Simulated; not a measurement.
# ZrO2 (Fm-3m): settings compared

The runs below take ZrO2 through relaxation of cell and atoms, with RPBE+D3(BJ), RPBE+D4, revPBE+D3(BJ), revPBE+D4.

All numbers are computed with an electronic-structure code; they aren't measurements. Logs are shortened: lines on timing, memory, paths and dates and some standing lists are left out, and cuts for length are marked.

### 1 Starting point

The structure is cubic, space group Fm-3m (No. 225). The conventional cell has a = 5.090 Å, b = 5.090 Å, c = 5.090 Å, α = 90.00°, β = 90.00°, γ = 90.00°. Zr (site symmetry m-3m) has 8 O at 2.20 Å as nearest neighbours. Around O (site symmetry -43m) lie 4 Zr at 2.20 Å.

Measurements of this composition are mostly on another form, of space group No. 14.

### 2 Relaxation of cell and atoms, RPBE+D3(BJ)

The input, input.yaml:

```yaml
crystal:
  lattice:
    - [0.0, 2.5450727058, 2.5450727058]
    - [2.5450727058, 0.0, 2.5450727058]
    - [2.5450727058, 2.5450727058, 0.0]
  atoms:
    - { symbol: Zr, position: [0.0, 0.0, 0.0] }
    - { symbol: O, position: [0.75, 0.75, 0.75] }
    - { symbol: O, position: [0.25, 0.25, 0.25] }
hamiltonian:
  xc: rpbe
  pseudopotentials: { kind: paw }
  dispersion: d3bj
kpoints:
  mp_grid: { grid: [9, 9, 9] }
scf:
  occupations: { method: fermi_dirac, width: 0.05 }
output:
  forces: true
  stress: true
relax:
  f_tol: 0.01
  max_steps: 40
  cell: { stress_tol: 0.05 }
```

Potentials or basis: built-in PAW.

The run is started by

```console
dft run input.yaml --threads 2 --pin off --max-ram 5632MiB --backend cpu --events-out ev --progress --plain --runs-dir out
```

The log of the run:

```text
Warning: RAYON_NUM_THREADS=2 ignored (pool sized by the plan → 2); use --threads N
Engine: dft, aarch64-unknown-linux-gnu
Pseudopotentials: kind: paw
Pseudopotential: Zr, paw, valence charge 12, recommended cutoff 420 eV (normal), Zr.paw
Pseudopotential: O, paw, valence charge 6, recommended cutoff 420 eV (normal), O.paw
Functional definition: RPBE
  parameter kappa = 0.804
  parameter beta = 0.06672455060314922
  exchange = rpbe_x(kappa = kappa, mu = beta*pi^2/3)
  correlation = pbe_c(beta = beta)
Crystal: 3 atoms, lattice volume = 32.971 Å³
Basis set: ecut = 420 eV, 645 PW (Γ), exchange–correlation on 50×50×50 points (8 copies of the dense FFT grid, shifted against one another)
Bands: 16, of which v1, the nominal top of the filled ones, is band 12 counted from 1 (11 counted from 0)
Symmetry: 48 space group operations
Space group: Fm-3m (ITA 225), of the structure as read, at distance tolerance 3.2e-5 Å
k-points: 35 of 729
Non-local potential: Zr, projectors of the file, l = 0: 3, l = 1: 2, l = 2: 2, l = 3: 2
Non-local potential: O, projectors of the file, l = 0: 2, l = 1: 2, l = 2: 1
PAW form: soft (Blöchl's): semilocal exchange-correlation on the pseudo side does not see the compensation charge
PAW frozen core: Zr, regenerated for the run's functional, and the local potential with it (the file was generated under x = pbe(κ = 0.804, μ = 0.2195149727645171), c = pbe(β = 0.06672455060314922))
PAW frozen core: O, regenerated for the run's functional, and the local potential with it (the file was generated under x = pbe(κ = 0.804, μ = 0.2195149727645171), c = pbe(β = 0.06672455060314922))
PAW one-centre angular grid: Zr, 590 points (default); XC on 64 Gauss nodes
PAW one-centre angular grid: O, 110 points (default); XC on 64 Gauss nodes
Initial density: superposition of atomic densities (neutral atoms: chi_scale 0, normalization atom), corrected by the library's trained network
Initial wavefunctions: pseudopotential atomic-orbital guess
Functional: x = rpbe, c = pbe(β = 0.06672455060314922)
SCF iter   1: F=—  HF=-5337.927577 eV  |F-HF|=—  |Δ(HF+E_count)|=         —  Δρ=4.33e-3  dr2=5.53e-3  ethr=1.77e-3  ⟨swp⟩=5.5  Hψ=2585  notcnv=0
preconditioner: auto → none  [insulator: Δε(μ)=3.517 eV  Ē_g=17.327 eV  σ=0.050 eV  W_gap=1.00  n_scr=14 (ndim 8)  ℏωp=30.3 eV  f_vac=0.022  D(μ)=0.00/eV (n_scr^D=0)  ε∞_Penn≈4.1]
SCF iter   2: F=—  HF=-5337.927445 eV  |F-HF|=—  |Δ(HF+E_count)|=   1.32e-4  Δρ=3.44e-3  dr2=2.43e-3  ethr=2.30e-5  ⟨swp⟩=2.3  Hψ=1263  notcnv=0
SCF iter   3: F=—  HF=-5337.926894 eV  |F-HF|=—  |Δ(HF+E_count)|=   5.51e-4  Δρ=1.19e-3  dr2=1.94e-4  ethr=1.01e-5  ⟨swp⟩=2.0  Hψ=777  notcnv=0
SCF iter   4: F=—  HF=-5337.926997 eV  |F-HF|=—  |Δ(HF+E_count)|=   1.03e-4  Δρ=1.26e-4  dr2=2.34e-6  ethr=8.08e-7  ⟨swp⟩=2.4  Hψ=904  notcnv=0
SCF iter   5: F=—  HF=-5337.927125 eV  |F-HF|=—  |Δ(HF+E_count)|=   1.28e-4  Δρ=4.27e-5  dr2=3.29e-7  ethr=9.76e-9  ⟨swp⟩=2.0  Hψ=934  notcnv=0
SCF iter   6: F=-5337.927125 eV  HF=-5337.927125 eV  |F-HF|=3.01e-8  |Δ(HF+E_count)|=   3.70e-7  Δρ=5.92e-6  dr2=6.50e-9  ethr=4.17e-10  ⟨swp⟩=4.5  Hψ=1968  notcnv=0
SCF 1 converged in 6 iterations: F = -5337.927125 eV  dr2 = 6.50e-9
relax step   1: F+E_penalty+E_count = -5337.92712506 eV  Δ(F+E_penalty+E_count) = +0.000e0 eV  max|allowed force component| = 2.313e-18 eV/Å  Δτ_max = 0.0000 Å  P = -16.192 GPa  Ω = 32.971 Å³  (6 SCF iters, dr2 threshold 1.00e-7 eV, accepted)
Crystal: 3 atoms, lattice volume = 30.515 Å³
Basis set: ecut = 420 eV, 609 PW (Γ), exchange–correlation on 50×50×50 points (8 copies of the dense FFT grid, shifted against one another)
Initial density: handed on by an earlier stage of this run
Initial wavefunctions: those handed on with the density
iter 1 solved again at ethr=1.62e-4 eV; its pass at ethr=3.10e-3 eV (dr2=3.89e-2 eV) is discarded
SCF iter   1: F=—  HF=-5338.051235 eV  |F-HF|=—  |Δ(HF+E_count)|=         —  Δρ=1.27e-2  dr2=3.95e-2  ethr=1.62e-4  ⟨swp⟩=1.0  Hψ=3927  notcnv=0
preconditioner: auto → none  [insulator: Δε(μ)=3.776 eV  Ē_g=17.918 eV  σ=0.050 eV  W_gap=1.00  n_scr=14 (ndim 8)  ℏωp=31.5 eV  f_vac=0.009  D(μ)=0.00/eV (n_scr^D=0)  ε∞_Penn≈4.1]
SCF iter   2: F=—  HF=-5338.041711 eV  |F-HF|=—  |Δ(HF+E_count)|=   9.52e-3  Δρ=2.15e-3  dr2=1.32e-3  ethr=1.62e-4  ⟨swp⟩=2.0  Hψ=928  notcnv=0
SCF iter   3: F=—  HF=-5338.042297 eV  |F-HF|=—  |Δ(HF+E_count)|=   5.87e-4  Δρ=9.45e-4  dr2=1.75e-4  ethr=5.52e-6  ⟨swp⟩=2.9  Hψ=1030  notcnv=0
SCF iter   4: F=—  HF=-5338.042624 eV  |F-HF|=—  |Δ(HF+E_count)|=   3.27e-4  Δρ=1.08e-4  dr2=2.43e-6  ethr=7.28e-7  ⟨swp⟩=2.2  Hψ=862  notcnv=0
iter 5 did not close the SCF: its close was put off for the readings that it lacked (scf_convergence_deferred on its scf_iter line)
[... 15 lines left out ...]
Crystal: 3 atoms, lattice volume = 30.903 Å³
iter 1 solved again at ethr=5.76e-8 eV; its pass at ethr=3.10e-3 eV (dr2=1.38e-5 eV) is discarded
SCF iter   1: F=—  HF=-5338.045350 eV  |F-HF|=—  |Δ(HF+E_count)|=         —  Δρ=2.13e-4  dr2=1.07e-5  ethr=5.76e-8  ⟨swp⟩=2.5  Hψ=3328  notcnv=0
preconditioner: auto → none  [insulator: Δε(μ)=3.637 eV  Ē_g=17.787 eV  σ=0.050 eV  W_gap=1.00  n_scr=14 (ndim 8)  ℏωp=31.3 eV  f_vac=0.020  D(μ)=0.00/eV (n_scr^D=0)  ε∞_Penn≈4.1]
SCF iter   2: F=—  HF=-5338.045477 eV  |F-HF|=—  |Δ(HF+E_count)|=   1.28e-4  Δρ=1.01e-4  dr2=2.85e-6  ethr=4.46e-8  ⟨swp⟩=2.0  Hψ=840  notcnv=0
SCF iter   3: F=-5338.045477 eV  HF=-5338.045477 eV  |F-HF|=6.11e-8  |Δ(HF+E_count)|=   6.79e-7  Δρ=3.06e-5  dr2=2.59e-7  ethr=1.25e-9  ⟨swp⟩=3.0  Hψ=2317  notcnv=0
SCF 4 converged in 3 iterations: F = -5338.045477 eV  dr2 = 2.59e-7
relax step   4: F+E_penalty+E_count = -5338.04547658 eV  Δ(F+E_penalty+E_count) = -2.039e-4 eV  max|allowed force component| = 1.927e-17 eV/Å  Δτ_max = 0.0000 Å  P = -0.008 GPa  Ω = 30.903 Å³  energy of the carried Pulay correction = +8.004e-3 eV  (3 SCF iters, dr2 threshold 3.00e-7 eV, accepted)
Basis set: ecut = 420 eV, 609 PW (Γ), exchange–correlation on 48×48×48 points (8 copies of the dense FFT grid, shifted against one another)
Initial wavefunctions: pseudopotential atomic-orbital guess (no wavefunctions were taken with the density)
iter 1 solved again at ethr=5.97e-8 eV; its pass at ethr=3.10e-3 eV (dr2=1.43e-5 eV) is discarded
SCF iter   1: F=—  HF=-5338.039898 eV  |F-HF|=—  |Δ(HF+E_count)|=         —  Δρ=4.20e-4  dr2=7.17e-6  ethr=5.97e-8  ⟨swp⟩=3.4  Hψ=4197  notcnv=0
preconditioner: auto → none  [insulator: Δε(μ)=3.635 eV  Ē_g=17.787 eV  σ=0.050 eV  W_gap=1.00  n_scr=14 (ndim 8)  ℏωp=31.3 eV  f_vac=0.023  D(μ)=0.00/eV (n_scr^D=0)  ε∞_Penn≈4.1]
SCF iter   2: F=—  HF=-5338.039810 eV  |F-HF|=—  |Δ(HF+E_count)|=   8.82e-5  Δρ=2.03e-4  dr2=2.58e-6  ethr=2.99e-8  ⟨swp⟩=2.0  Hψ=840  notcnv=0
SCF iter   3: F=—  HF=-5338.039815 eV  |F-HF|=—  |Δ(HF+E_count)|=   4.32e-6  Δρ=9.98e-5  dr2=1.60e-6  ethr=1.08e-8  ⟨swp⟩=2.0  Hψ=818  notcnv=0
SCF iter   4: F=—  HF=-5338.039815 eV  |F-HF|=—  |Δ(HF+E_count)|=   1.32e-7  Δρ=1.13e-5  dr2=1.09e-8  ethr=6.65e-9  ⟨swp⟩=2.0  Hψ=827  notcnv=0
SCF iter   5: F=—  HF=-5338.039815 eV  |F-HF|=—  |Δ(HF+E_count)|=   1.66e-8  Δρ=2.22e-6  dr2=4.51e-10  ethr=4.52e-11  ⟨swp⟩=2.0  Hψ=874  notcnv=0
SCF iter   6: F=—  HF=-5338.039815 eV  |F-HF|=—  |Δ(HF+E_count)|=  9.23e-10  Δρ=5.63e-7  dr2=4.19e-11  ethr=1.88e-12  ⟨swp⟩=2.1  Hψ=963  notcnv=0
SCF iter   7: F=-5338.039815 eV  HF=-5338.039815 eV  |F-HF|=0.00e0  |Δ(HF+E_count)|=  1.82e-12  Δρ=9.10e-8  dr2=9.28e-13  ethr=1.00e-12  ⟨swp⟩=5.1  Hψ=2262  notcnv=0
SCF 5 converged in 7 iterations: F = -5338.039815 eV  dr2 = 9.28e-13
relax step   5: F+E_penalty+E_count = -5338.03981467 eV  Δ(F+E_penalty+E_count) = +5.662e-3 eV  max|allowed force component| = 1.619e-17 eV/Å  Δτ_max = 0.0000 Å  P = -0.360 GPa  Ω = 30.903 Å³  stress off target by 3.60e-1 GPa  SCF on the basis re-selected at this cell (its energy is not comparable with the rows above)  (7 SCF iters)
basis re-selected at this cell: Δ(F+E_penalty+E_count) = +5.662e-3 eV, ΔP = -0.352 GPa vs the last step (what re-selecting the basis moved, of the pressure what is left beyond the Pulay correction that the steps carried, after the strain that the cell walked since its last selection, with what the two solves' SCF thresholds leave and, on support functions, any second-order correction that the steps lacked; it is no measure of the basis error at this ecutwfc). The dense FFT grid was sized anew with the basis: this SCF ran on 24×24×24 points, the steps before it on 25×25×25, so part of this shift can come from that change (see relax.cell in the input reference). This SCF's stress stands 3.60e-1 GPa from its target on what of the cell is left free (relax.cell.stress_tol is 5.00e-2 GPa) and its largest allowed force component is 1.62e-17 eV/Å (relax.f_tol is 1.00e-2 eV/Å): not within both, so this SCF does not close the relaxation
Crystal: 3 atoms, lattice volume = 30.864 Å³
iter 1 solved again at ethr=6.47e-8 eV; its pass at ethr=3.10e-3 eV (dr2=1.55e-5 eV) is discarded
SCF iter   1: F=—  HF=-5338.040120 eV  |F-HF|=—  |Δ(HF+E_count)|=         —  Δρ=2.24e-4  dr2=1.24e-5  ethr=6.47e-8  ⟨swp⟩=2.5  Hψ=3376  notcnv=0
preconditioner: auto → none  [insulator: Δε(μ)=3.641 eV  Ē_g=17.797 eV  σ=0.050 eV  W_gap=1.00  n_scr=14 (ndim 8)  ℏωp=31.4 eV  f_vac=0.023  D(μ)=0.00/eV (n_scr^D=0)  ε∞_Penn≈4.1]
SCF iter   2: F=—  HF=-5338.040020 eV  |F-HF|=—  |Δ(HF+E_count)|=   1.00e-4  Δρ=1.19e-4  dr2=3.89e-6  ethr=5.15e-8  ⟨swp⟩=2.0  Hψ=840  notcnv=0
SCF iter   3: F=—  HF=-5338.040019 eV  |F-HF|=—  |Δ(HF+E_count)|=   8.86e-7  Δρ=3.26e-5  dr2=3.17e-7  ethr=1.62e-8  ⟨swp⟩=2.0  Hψ=782  notcnv=0
SCF iter   4: F=-5338.040020 eV  HF=-5338.040020 eV  |F-HF|=2.10e-8  |Δ(HF+E_count)|=   8.60e-8  Δρ=1.01e-5  dr2=2.66e-8  ethr=1.25e-9  ⟨swp⟩=4.0  Hψ=1728  notcnv=0
SCF 6 converged in 4 iterations: F = -5338.040020 eV  dr2 = 2.66e-8
relax step   6: F+E_penalty+E_count = -5338.04001958 eV  Δ(F+E_penalty+E_count) = -2.049e-4 eV  max|allowed force component| = 2.024e-17 eV/Å  Δτ_max = 0.0000 Å  P = +0.003 GPa  Ω = 30.864 Å³  energy of the carried Pulay correction = +1.613e-4 eV  (4 SCF iters, dr2 threshold 3.00e-7 eV, accepted)
iter 1 solved again at ethr=2.88e-8 eV; its pass at ethr=3.10e-3 eV (dr2=6.91e-6 eV) is discarded
SCF iter   1: F=—  HF=-5338.039904 eV  |F-HF|=—  |Δ(HF+E_count)|=         —  Δρ=1.78e-5  dr2=4.54e-8  ethr=2.88e-8  ⟨swp⟩=3.7  Hψ=4367  notcnv=0
preconditioner: auto → none  [insulator: Δε(μ)=3.639 eV  Ē_g=17.797 eV  σ=0.050 eV  W_gap=1.00  n_scr=14 (ndim 8)  ℏωp=31.4 eV  f_vac=0.023  D(μ)=0.00/eV (n_scr^D=0)  ε∞_Penn≈4.1]
SCF iter   2: F=—  HF=-5338.039806 eV  |F-HF|=—  |Δ(HF+E_count)|=   9.84e-5  Δρ=1.22e-5  dr2=1.76e-8  ethr=1.89e-10  ⟨swp⟩=2.8  Hψ=1052  notcnv=0
SCF iter   3: F=—  HF=-5338.039806 eV  |F-HF|=—  |Δ(HF+E_count)|=   1.06e-8  Δρ=6.74e-6  dr2=1.00e-8  ethr=7.35e-11  ⟨swp⟩=2.0  Hψ=830  notcnv=0
SCF iter   4: F=—  HF=-5338.039806 eV  |F-HF|=—  |Δ(HF+E_count)|=   2.66e-9  Δρ=1.09e-6  dr2=2.21e-10  ethr=4.18e-11  ⟨swp⟩=2.1  Hψ=766  notcnv=0
SCF iter   5: F=-5338.039806 eV  HF=-5338.039806 eV  |F-HF|=2.55e-11  |Δ(HF+E_count)|=  4.20e-10  Δρ=2.13e-7  dr2=6.50e-12  ethr=1.00e-12  ⟨swp⟩=4.2  Hψ=2849  notcnv=0
SCF 7 converged in 5 iterations: F = -5338.039806 eV  dr2 = 6.50e-12
relax step   7: F+E_penalty+E_count = -5338.03980560 eV  Δ(F+E_penalty+E_count) = +2.140e-4 eV  max|allowed force component| = 1.214e-17 eV/Å  Δτ_max = 0.0000 Å  P = -0.003 GPa  Ω = 30.864 Å³  stress off target by 3.49e-3 GPa  SCF on the basis re-selected at this cell (its energy is not comparable with the rows above)  (5 SCF iters)
basis re-selected at this cell: Δ(F+E_penalty+E_count) = +2.140e-4 eV, ΔP = -0.007 GPa vs the last step (what re-selecting the basis moved, of the pressure what is left beyond the Pulay correction that the steps carried, after the strain that the cell walked since its last selection, with what the two solves' SCF thresholds leave and, on support functions, any second-order correction that the steps lacked; it is no measure of the basis error at this ecutwfc). This SCF's stress stands 3.49e-3 GPa from its target on what of the cell is left free (relax.cell.stress_tol is 5.00e-2 GPa) and its largest allowed force component is 1.21e-17 eV/Å (relax.f_tol is 1.00e-2 eV/Å): within both
SCF converged after 5 iterations
Free energy (F): -5338.039806 eV
Harris-Foulkes:  -5338.039806 eV  (|F-HF|=2.55e-11)
Internal energy: -5338.039806 eV  (E = F + TS)
E sigma→0 (E₀):  -5338.039806 eV
Fermi energy:    15.195578 eV
--- Per-component energies (eV) ---
  E_band       = -32.218398
  E_kinetic    = 695.540740
  E_local      = -1088.135565  (includes V_loc(G=0)·N_el)
  E_nonlocal   = 168.789977
  E_hartree    = 363.082487
  E_xc         = -314.860751
  E_vxc        = -385.841841  (∫ρ·V_xc dr)
  E_paw        = -3278.660976  (= ΣΔE_a)
  E_vpaw       = -148.741595  (= ΣTr[D̂ρ^β])
  E_aug_tail   = 0.004924  (compensation charges beyond the density's cutoff)
  E_ewald      = -1879.357641
  E_disp       = -4.323571  (pairwise vdW)
  E_core_change = -0.119430  (= ΣΔE_core)
  E_smearing   = -0.000000  (= −TS)
  E_closure    = -0.000000  (closes the sum)
  Σ components = -5338.039806   (vs F -5338.039806, Δ=0.00e0)
--- Forces (eV/Å), atoms counted from 1 ---
  atom   1  Zr    -0.00000000     0.00000000    -0.00000000
  atom   2  O      0.00000000    -0.00000000     0.00000000
  atom   3  O     -0.00000000     0.00000000    -0.00000000
  max |Σ_I F_I| component: 3.47e-18 eV/Å
--- Stress (GPa, compression-positive) ---
       -0.003488      -0.000000      -0.000000
       -0.000000      -0.003488       0.000000
       -0.000000       0.000000      -0.003488
  P = ⅓ Tr σ = -0.0035 GPa (-0.035 kbar)
--- Relaxed structure (5 steps of the walk, 5 accepted, 2 SCFs on fresh bases) ---
  F+E_penalty+E_count = -5338.03980560 eV   max|allowed force component| = 1.214e-17 eV/Å   (the final SCF, on the basis selected at the relaxed cell)
  cell:  # Å, volume = 30.8642 Å³
    - [1.6559959106910665e-34, 2.4896695689583432, 2.4896695689583432]
    - [2.4896695689583432, 2.5397244976463955e-34, 2.4896695689583432]
    - [2.4896695689583432, 2.4896695689583432, 2.491955384837999e-34]
  atoms:
    - { symbol: Zr, position: [3.281770489404908e-35, -5.641621528675497e-35, -3.861828690015457e-35] }
    - { symbol: O, position: [0.75, 0.75, 0.75] }
    - { symbol: O, position: [0.25, 0.25, 0.25] }
```

Run time: 4.5 s. Hardware: 2 threads of Arm Neoverse V1, shared host; peak memory 0.31 GiB.

Results:

```
Free energy                            : -5338.0398 eV
Relaxed volume                         : 10.29 Å³/atom
Relaxed cell                           : a = 3.521 Å, b = 3.521 Å, c = 3.521 Å, α = 60.00°, β = 60.00°, γ = 60.00°
Space group after relaxing (to 0.05 Å) : Fm-3m (No. 225)
Energy gained by relaxing              : 37.6 meV/atom
Ionic steps                            : 7
Pressure after relaxing                : 0.0 GPa
Band gap on the k mesh                 : 3.64 eV
```

Step by step:
| step | energy change (eV) | largest force (eV/Å) | volume (Å³) |
| --- | --- | --- | --- |
| 1 | 0.0000 | 0.0000 | 32.97 |
| 2 | -0.1155 | 0.0000 | 30.52 |
| 3 | -0.1181 | 0.0000 | 30.94 |
| 4 | -0.1184 | 0.0000 | 30.90 |
| 5 | -0.1127 | 0.0000 | 30.90 |
| 6 | -0.1129 | 0.0000 | 30.86 |
| 7 | -0.1127 | 0.0000 | 30.86 |

Final structure:
```
CELL_PARAMETERS angstrom
0.00000 2.48967 2.48967
2.48967 0.00000 2.48967
2.48967 2.48967 0.00000
ATOMIC_POSITIONS crystal
Zr 0.00000 0.00000 0.00000
O 0.75000 0.75000 0.75000
O 0.25000 0.25000 0.25000
```

Caveat: odd divisions of the mesh miss points on the zone boundary, where band edges often lie, so the gap on the mesh can be too wide; the plane-wave basis is chosen anew once the cell has moved, so the energies of steps on either side of that aren't comparable; the pressure holds a Pulay correction of +0.7 GPa for the finite cutoff; the PAW data sets come from PBE, with cores solved anew for the run's functional, which leaves a small shift of forces and pressure.

[end of part 1 of 2]
